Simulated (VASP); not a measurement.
# TlBiTe2 (R-3m) in VASP: single point with PBEsol

Aim: the single point of TlBiTe2 with PBEsol.

Program: VASP 6.6.1. These are calculated values, not measurements. Logs are shortened: lines on timing, memory, paths and dates and some standing lists are left out, and cuts for length are marked.

### Step 1. Starting point

Symmetry: R-3m, No. 166, trigonal system. The conventional cell has a = 4.527 Å, b = 4.527 Å, c = 23.118 Å, α = 90.00°, β = 90.00°, γ = 120.00°. Tl (site symmetry -3m) is surrounded by 6 Te at 3.25 Å. Around Bi (site symmetry -3m) lie 6 Te at 3.25 Å. Te (site symmetry 3m) is surrounded by 3 Tl at 3.25 Å and 3 Bi at 3.25 Å.

### Step 2. Single point, PBEsol

INCAR reads:

```
PREC     = Accurate       # precision mode
ENCUT    = 520            # plane-wave cutoff, eV
EDIFF    = 1E-6           # SCF threshold, eV
ISMEAR   = 0              # smearing method
SIGMA    = 0.1            # smearing width, eV
LREAL    = F              # projectors in reciprocal space
LASPH    = T              # aspherical terms in the spheres
NELM     = 100            # most SCF steps
ALGO     = Fast           # electronic algorithm
ISIF     = 2              # what is computed and relaxed
LWAVE    = F              # write WAVECAR
LCHARG   = T              # write CHGCAR
GGA      = PS             # functional
LELF     = T              # ELF
LVHAR    = T            
NBANDS   = 28             # bands
```

KPOINTS reads:

```
regular mesh
0
Gamma
  6 6 6
```

POSCAR reads:

```
TlBiTe2
1.0
    2.2633326792      1.3067357316      7.7058812461
   -2.2633326792      1.3067357316      7.7058812461
    0.0000000000     -2.6134714632      7.7058812461
Tl Bi Te
1 1 2
Direct
    0.0000000000      0.0000000000      0.0000000000
    0.5000000000      0.5000000000      0.5000000000
    0.7500000000      0.7500000000      0.7500000000
    0.2500000000      0.2500000000      0.2500000000
```

Potentials or basis: VASP PAW PBE potentials, release 64 (Tl_d, Bi_d, Te).

On the command line:

```console
> cat potpaw_PBE.64/Tl_d/POTCAR potpaw_PBE.64/Bi_d/POTCAR potpaw_PBE.64/Te/POTCAR > POTCAR
> mpirun -np 1 vasp_std > vasp.out
```

OUTCAR:

```text
PREC = Accurate
   ENCUT = 520
   EDIFF = 1E-6
   ISMEAR = 0
   LREAL = F
   LASPH = T
   NELM = 100
   ISIF = 2
   GGA = PS

 ion  position               nearest neighbor table
   1  0.000  0.000  0.000-   3 3.25   4 3.25   3 3.25   3 3.25   4 3.25   4 3.25
   2  0.500  0.500  0.500-   4 3.25   3 3.25   4 3.25   4 3.25   3 3.25   3 3.25
   3  0.750  0.750  0.750-   2 3.25   1 3.25   2 3.25   2 3.25   1 3.25   1 3.25
   4  0.250  0.250  0.250-   1 3.25   2 3.25   1 3.25   1 3.25   2 3.25   2 3.25

  LATTYP: Found a trigonal (rhomboedric) cell.
 ALAT       =     8.1370042932
 COS(alpha) =     0.8452617455

  Lattice vectors:

 A1 = (   2.2633326792,   1.3067357316,   7.7058812461)
 A2 = (  -2.2633326792,   1.3067357316,   7.7058812461)
 A3 = (   0.0000000000,  -2.6134714632,   7.7058812461)

Analysis of symmetry for initial positions (statically):
=====================================================================
 Subroutine PRICEL returns:
 Original cell was already a primitive cell.

 Routine SETGRP: Setting up the symmetry group for a
 trigonal (rhombohedral) supercell.

 Subroutine GETGRP returns: Found 12 space group operations
 (whereof 12 operations were pure point group operations)
 out of a pool of 12 trial point group operations.

The static configuration has the point symmetry D_3d.

Analysis of symmetry for dynamics (positions and initial velocities):
=====================================================================
 Subroutine PRICEL returns:
 Original cell was already a primitive cell.

 Routine SETGRP: Setting up the symmetry group for a
 trigonal (rhombohedral) supercell.

 Subroutine GETGRP returns: Found 12 space group operations
 (whereof 12 operations were pure point group operations)
 out of a pool of 12 trial point group operations.

The dynamic configuration has the point symmetry D_3d.

 Subroutine INISYM returns: Found 12 space group operations
 (whereof 12 operations are pure point group operations),
 and found     1 'primitive' translations

----------------------------------------------------------------------------------------

                                     Primitive cell

  volume of cell :     136.7445

  direct lattice vectors                    reciprocal lattice vectors
     2.263332679  1.306735732  7.705881246     0.220913171  0.127544279  0.043257004
    -2.263332679  1.306735732  7.705881246    -0.220913171  0.127544279  0.043257004
     0.000000000 -2.613471463  7.705881246     0.000000000 -0.255088558  0.043257004

  length of vectors
     8.137004293  8.137004293  8.137004293     0.258730247  0.258730247  0.258730247

  position of ions in fractional coordinates (direct lattice)
     0.000000000  0.000000000  0.000000000
     0.500000000  0.500000000  0.500000000
     0.750000000  0.750000000  0.750000000
     0.250000000  0.250000000  0.250000000

  ion indices of the primitive-cell ions
   primitive index   ion index
                 1           1
                 2           2
                 3           3
                 4           4

----------------------------------------------------------------------------------------

 KPOINTS: regular mesh

Automatic generation of k-mesh.
 Grid dimensions read from file:
 generate k-points for:    6    6    6

 Generating k-lattice:

  Cartesian coordinates                     Fractional coordinates (reciprocal lattice)
     0.036818862  0.021257380  0.007209501     0.166666667 -0.000000000  0.000000000
    -0.036818862  0.021257380  0.007209501    -0.000000000  0.166666667  0.000000000
     0.000000000 -0.042514760  0.007209501     0.000000000  0.000000000  0.166666667

  Length of vectors
     0.043121708  0.043121708  0.043121708

  Shift w.r.t. Gamma in fractional coordinates (k-lattice)
     0.000000000  0.000000000  0.000000000

 Subroutine IBZKPT returns following result:
 ===========================================

 Found     32 irreducible k-points:

 Following reciprocal coordinates:
            Coordinates               Weight
  0.000000  0.000000  0.000000      1.000000
  0.166667 -0.000000  0.000000      6.000000
  0.333333 -0.000000  0.000000      6.000000
  0.500000 -0.000000  0.000000      3.000000
  0.166667  0.166667  0.000000      6.000000
  0.333333  0.166667 -0.000000     12.000000
[... 16 lines left out ...]
  0.500000  0.500000  0.166667      6.000000
 -0.333333  0.500000  0.166667     12.000000
 [... further k-points ...]
   k-points           NKPTS =     32   k-points in BZ     NKDIM =     32   number of bands    NBANDS=     28
   number of dos      NEDOS =    301   number of ions     NIONS =      4
   total plane-waves  NPLWV = 262144
   dimension x,y,z NGX =    64 NGY =   64 NGZ =   64
   dimension x,y,z NGXF=   128 NGYF=  128 NGZF=  128
   ions per type =               1   1   2
   NGX,Y,Z   is equivalent  to a cutoff of  13.08, 13.08, 13.08 a.u.
   NGXF,Y,Z  is equivalent  to a cutoff of  26.15, 26.15, 26.15 a.u.
 SYSTEM =  unknown system
   PREC   = accura    normal or accurate (medium, high low for compatibility)
   ISTART =      0    job   : 0-new  1-cont  2-samecut
   ICHARG =      2    charge: 1-file 2-atom 10-const
   ISPIN  =      1    spin polarized calculation?
   LNONCOLLINEAR =      F non collinear calculations
   LSORBIT =      F    spin-orbit coupling
   LASPH  =      T    aspherical Exc in radial PAW
   ENCUT  =  520.0 eV  38.22 Ry    6.18 a.u.  15.13 15.13 15.13*2*pi/ulx,y,z
   NELM   =    100;   NELMIN=  2; NELMDL= -5     # of ELM steps
   EDIFF  = 0.1E-05   stopping-criterion for ELM
   LREAL  =      F    real-space projection
   EDIFFG = 0.1E-04   stopping-criterion for IOM
   NSW    =      0    number of steps for IOM
   IBRION =     -1    ionic relax: 0-MD 1-quasi-New 2-CG
   NFREE  =      0    steps in history (QN), initial steepest desc. (CG)
   ISIF   =      2    stress and relaxation
   ISYM   =      2    0-nonsym 1-usesym 2-fastsym
   POTIM  = 0.5000    time-step for ionic-motion
   TEBEG  =    0.0;   TEEND  =   0.0 temperature during run
   PSTRESS=    0.0 pullay stress
   NELECT =      40.0000    total number of electrons
   NUPDOWN=      -1.0000    fix difference up-down
   EMIN   =  10.00;   EMAX   =-10.00  energy-range for DOS
   EFERMI =   0.00;   METHOD = LEGACY
   ISMEAR =     0;   SIGMA  =   0.10  broadening in eV -4-tet -1-fermi 0-gaus
   EFERMI_NEDOS =   21; number of points for ismear=-14 and -15
   IALGO  =     68    algorithm
   IMIX   =      4    mixing-type and parameters
     AMIX     =   0.40;   BMIX     =  1.00
     AMIX_MAG =   1.60;   BMIX_MAG =  1.00
  volume/ion in A,a.u.               =      34.19       230.70
  Fermi-wavevector in a.u.,A,eV,Ry     =   1.086738  2.053637 16.068478  1.181000
  Thomas-Fermi vector in A             =   2.222882
   LORBIT       =      0    0 simple, 1 ext, 2 COOP (PROOUT), +10 PAW based schemes
   GGA     = PS    functional components
   LHFCALC =     F    Hartree Fock is set to
   AEXX    =    0.0000 exact exchange contribution
   IVDW    =     0    specifies the selected vdW correction
   LEPSILON=     F    determine dielectric tensor
   LRPA    =     F    only Hartree local field effects (RPA)
 non-spin polarized calculation
 RMM-DIIS sequential band-by-band and
 Gauss-broadening in eV      SIGMA  =   0.10
  energy-cutoff  :      520.00
  volume of cell :      136.74
 maximum number of plane-waves:      3731
 NGX is ok and might be reduce to    64
   NGX = 31   NGY = 31   NGZ = 31

 number of electron      40.0000002 magnetization

 Free energy of the ion-electron system (eV)
  ---------------------------------------------------
  ext. energy  EPLUGINS =         0.00000000
  ---------------------------------------------------
  free energy    TOTEN  =       -14.94901949 eV

  energy without entropy =      -14.94823324  energy(sigma->0) =      -14.94862637

 E-fermi :   5.6800     XC(G=0):  -9.4079

 val. band max:        5.6193631459   @ k =   0.0000   0.0000   0.0000
 cond. band min:       5.7654147492   @ k =   0.5000   0.5000  -0.0000
 fundamental gap:      0.1460516033
 Fermi energy:         5.6799767971

 k-point     1 :       0.0000    0.0000    0.0000
  band No.  band energies     occupation
      1     -17.6894      2.00000
      2     -17.6894      2.00000
      3     -17.6813      2.00000
      4     -17.6783      2.00000
      5     -17.6783      2.00000
      6      -7.2343      2.00000
[... 20 lines left out ...]
     27      10.7297      0.00000
     28      11.1650      0.00000

 k-point     2 :       0.1667   -0.0000    0.0000
  band No.  band energies     occupation
      1     -17.6899      2.00000
      2     -17.6870      2.00000
      3     -17.6800      2.00000
      4     -17.6798      2.00000
      5     -17.6786      2.00000
      6      -7.0264      2.00000
[... 20 lines left out ...]
     27      10.3612      0.00000
     28      11.4562      0.00000

 k-point     3 :       0.3333   -0.0000    0.0000
  band No.  band energies     occupation
      1     -17.6914      2.00000
      2     -17.6826      2.00000
      3     -17.6824      2.00000
      4     -17.6792      2.00000
      5     -17.6771      2.00000
      6      -6.4778      2.00000
[... 20 lines left out ...]
     27      10.8137      0.00000
     28      11.2415      0.00000

 k-point     4 :       0.5000   -0.0000    0.0000
  band No.  band energies     occupation
      1     -17.6924      2.00000
      2     -17.6838      2.00000
      3     -17.6803      2.00000
      4     -17.6793      2.00000
      5     -17.6755      2.00000
      6      -6.0313      2.00000
[... 20 lines left out ...]
     27      10.4682      0.00000
     28      10.5155      0.00000

 k-point     5 :       0.1667    0.1667    0.0000
  band No.  band energies     occupation
      1     -17.6898      2.00000
      2     -17.6870      2.00000
      3     -17.6800      2.00000
      4     -17.6798      2.00000
      5     -17.6786      2.00000
      6      -7.0157      2.00000
[... 20 lines left out ...]
     27      10.9165      0.00000
     28      11.1043      0.00000

 k-point     6 :       0.3333    0.1667   -0.0000
  band No.  band energies     occupation
      1     -17.6898      2.00000
      2     -17.6848      2.00000
      3     -17.6816      2.00000
      4     -17.6794      2.00000
      5     -17.6777      2.00000
      6      -6.6291      2.00000
[... 463 lines left out ...]
      5     -17.6759      2.00000
      6      -6.1467      2.00000
[... 20 lines left out ...]
     27      10.7022      0.00000
     28      11.8274      0.00000

 k-point    22 :      -0.1667    0.3333    0.1667
  band No.  band energies     occupation
      1     -17.6900      2.00000
      2     -17.6830      2.00000
      3     -17.6823      2.00000
      4     -17.6801      2.00000
      5     -17.6759      2.00000
      6      -6.0210      2.00000
[... 20 lines left out ...]
     27      11.4583      0.00000
     28      12.0160      0.00000

 k-point    23 :       0.5000    0.5000    0.1667
  band No.  band energies     occupation
      1     -17.6914      2.00000
      2     -17.6826      2.00000
      3     -17.6824      2.00000
      4     -17.6792      2.00000
      5     -17.6771      2.00000
      6      -6.4534      2.00000
[... 20 lines left out ...]
     27      10.4534      0.00000
     28      12.0804      0.00000

 k-point    24 :      -0.3333    0.5000    0.1667
  band No.  band energies     occupation
      1     -17.6900      2.00000
      2     -17.6830      2.00000
      3     -17.6823      2.00000
      4     -17.6801      2.00000
      5     -17.6759      2.00000
      6      -6.1429      2.00000
[... 20 lines left out ...]
     27      10.8699      0.00000
     28      11.8315      0.00000

 [... further k-points ...]

------------------------ aborting loop because EDIFF is reached ----------------------------------------

  FORCE on cell =-STRESS in cart. coord.  units (eV):
  Direction    XX          YY          ZZ          XY          YZ          ZX
  --------------------------------------------------------------------------------------
  -------------------------------------------------------------------------------------
  Total       -1.2323100     -1.2323100     -2.0572114      0.0000000      0.0000000      0.0000000
  in kB      -14.4384586    -14.4384586    -24.1034820      0.0000000      0.0000000      0.0000000
  external PRESSURE =     -17.6601330 kB  Pullay stress =       0.0000000 kB

 VOLUME and BASIS-vectors are now :
 -----------------------------------------------------------------------------
  energy-cutoff  :      520.00
  volume of cell :      136.74
      direct lattice vectors                 reciprocal lattice vectors
     2.263332679  1.306735732  7.705881246     0.220913171  0.127544279  0.043257004
    -2.263332679  1.306735732  7.705881246    -0.220913171  0.127544279  0.043257004
     0.000000000 -2.613471463  7.705881246     0.000000000 -0.255088558  0.043257004

 POSITION                                       TOTAL-FORCE (eV/Angst)
 -----------------------------------------------------------------------------------
      0.00000      0.00000      0.00000         0.000000      0.000000      0.000000
      0.00000      0.00000     11.55882         0.000000      0.000000      0.000000
      0.00000      0.00000     17.33823         0.000000     -0.000000      0.806112
      0.00000      0.00000      5.77941         0.000000      0.000000     -0.806112
 -----------------------------------------------------------------------------------
    total drift:                                0.000000      0.000000     -0.000000

  FREE ENERGIE OF THE ION-ELECTRON SYSTEM (eV)
  ---------------------------------------------------
  free  energy   TOTEN  =       -14.9490194894 eV

  energy  without entropy=      -14.9482332444  energy(sigma->0) =      -14.94862637
```

Run time: 7.9 min. Hardware: 1 thread of Intel Xeon Platinum 8375C at 2.90GHz (Ice Lake), shared host; peak memory 0.62 GiB.

Results:

* Free energy: -14.9490 eV
* Pressure: -1.8 GPa
* Largest force: 0.806 eV/Å
* Band gap on the k mesh: 0.15 eV, indirect (least direct gap 0.27 eV)

Forces in eV/Å, atoms in the order of the input:
```
Tl   0.000  0.000  0.000
Bi   0.000  0.000  0.000
Te   0.000  0.000  0.806
Te   0.000  0.000 -0.806
```

Caveat: the PAW data sets were made with another functional, which shifts forces and pressure a little; spin-orbit coupling is left out, which as a rule narrows the gap of such compounds by several tenths of an eV; the cell's inner coordinates are idealised or old, which leaves forces on the atoms. A k mesh can miss the band edges.
